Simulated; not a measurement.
## Calculated field gradients at the nuclei for HPbBrO

The cell is a Materials Project structure (computed, not necessarily an observed phase), atoms as given.

```yaml
crystal:
  lattice:
    - [7.50472, 0.00000, 0.00000]
    - [0.00000, 4.14855, 0.00000]
    - [0.00000, 0.00000, 10.17900]
  atoms:
    - { symbol: H, position: [0.29807, 0.25000, 0.61419] }
    - { symbol: H, position: [0.79807, 0.25000, 0.88581] }
    - { symbol: H, position: [0.70193, 0.75000, 0.38581] }
    - { symbol: H, position: [0.20193, 0.75000, 0.11419] }
    - { symbol: Pb, position: [0.19560, 0.25000, 0.91582] }
    - { symbol: Pb, position: [0.69560, 0.25000, 0.58418] }
    - { symbol: Pb, position: [0.80440, 0.75000, 0.08418] }
    - { symbol: Pb, position: [0.30440, 0.75000, 0.41581] }
    - { symbol: Br, position: [0.05437, 0.75000, 0.67985] }
    - { symbol: Br, position: [0.55437, 0.75000, 0.82015] }
    - { symbol: Br, position: [0.94563, 0.25000, 0.32015] }
    - { symbol: Br, position: [0.44563, 0.25000, 0.17985] }
    - { symbol: O, position: [0.37765, 0.25000, 0.53835] }
    - { symbol: O, position: [0.87765, 0.25000, 0.96165] }
    - { symbol: O, position: [0.62235, 0.75000, 0.46165] }
    - { symbol: O, position: [0.12235, 0.75000, 0.03835] }
```

Sites (sets of like atoms) are named by element and the number of their first atom in this list.

Computed with an electronic-structure code: DFT, r2SCAN, plane waves and PAW, scalar-relativistic, 500 eV cutoff, Γ-centred 3×5×2 k-points, Fermi–Dirac smearing 0.02 eV.

V_zz is the principal component of the electric field gradient with the largest magnitude, η = (V_xx − V_yy)/V_zz and C_Q = eQV_zz/h.

²H: I = 1, Q = 2.858 mb; ⁸¹Br: I = 3/2, Q = 257.9 mb; ¹⁷O: I = 5/2, Q = -25.58 mb. Q values from Pyykkö, Mol. Phys. 116, 1328 (2018).

```csv
site,atoms (order as listed),first shell,"V_xx, V_yy, V_zz (10²¹ V/m²)",η,C_Q (MHz)
H,"1, 2, 3, 4",1 O at 0.98 Å,"-2.02, -2.04, 4.05",0.01,0.280
Pb,"5, 6, 7, 8","3 O at 2.43–2.48 Å, 5 Br at 3.28–3.54 Å","-2.38, -12.29, 14.67",0.68,–
Br,"9, 10, 11, 12",5 Pb at 3.28–3.54 Å,"-1.50, -2.79, 4.29",0.30,26.8
O,"13, 14, 15, 16",1 H at 0.98 Å; also 3 Pb at 2.43–2.48 Å,"-5.07, -5.52, 10.59",0.04,-6.55
```

At H V_zz points along its bond to O (within 1°). At O V_zz points along its bond to H (within 1°).

Pb has no stable isotope with a ground-state quadrupole moment in the table, so no C_Q is given.

The largest force is 0.4 eV/Å, so the atoms aren't at the calculated equilibrium and relaxing them would move these values. Spin–orbit coupling is left out, which by the program's warning shifts gradients at and beside Pb by some per cent, and by up to a factor of two.

The run took 53 s of wall time (53 s of CPU time) and 1.2 GiB at its peak, on 1 thread of Arm Neoverse V2 (aarch64; 8 cores open to the job, memory cap 2.5 GiB, no GPU), a shared host with a load of 0.5 a core.
